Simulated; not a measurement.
**Sn2Ir under strain**

Level of theory: DFT r2SCAN, scalar-relativistic, plane waves, PAW. Run with 500 eV cutoff, 8×8×6 k-mesh, Gaussian smearing of 0.10 eV, no spin polarisation.

Starting point, cell and atoms relaxed:

```xyz
6
Lattice="3.1824 3.1824 0.0000 -3.1824 3.1824 0.0000 0.0000 0.0000 6.3649" Properties=species:S:1:pos:R:3 pbc="T T T"
Sn   -1.5912    1.5912    4.7736
Sn    1.5912    1.5912    4.7736
Sn    1.5912    1.5912    1.5912
Sn   -1.5912    1.5912    1.5912
Ir    0.0000    0.0000    0.0000
Ir    0.0000    3.1824    3.1824
```

Deformation: all cell vectors scaled alike, the atoms relaxed, all within the symmetry that the strain leaves. Energies are extrapolated to zero smearing. Stress is positive in compression, on the Cartesian axes of the cell above.

Spin–orbit coupling is left out, which can shift energies with elements as heavy as these.

```tsv
strain (%)	ΔE (meV/atom)	a (Å)	b (Å)	c (Å)	σxx (GPa)	σyy (GPa)	σzz (GPa)
-4.5	192.2	4.298	4.298	6.078	25.52	25.52	25.24
-3.0	80.5	4.366	4.366	6.174	15.04	15.04	14.91
-1.5	19.1	4.433	4.433	6.269	6.69	6.69	6.68
+0.0	0.0	4.501	4.501	6.365	0.02	0.02	-0.03
+1.5	16.8	4.568	4.568	6.460	-5.08	-5.08	-5.11
+3.0	61.6	4.636	4.636	6.556	-8.92	-8.92	-8.92
+4.5	129.5	4.703	4.703	6.651	-11.85	-11.85	-11.86
```

Time and hardware: 7 of the runs behind this (r2SCAN single point; inputs of 6 atoms) needed 43 to 60 s of wall time each (median 54 s), on one thread of Arm Neoverse V1. Launch command: `dft run input.yaml --threads 1 --pin off --max-ram 2560MiB --backend cpu --events-out ev --progress --plain --runs-dir out`. The hosts were shared, so the times are rough. The program was a development build.
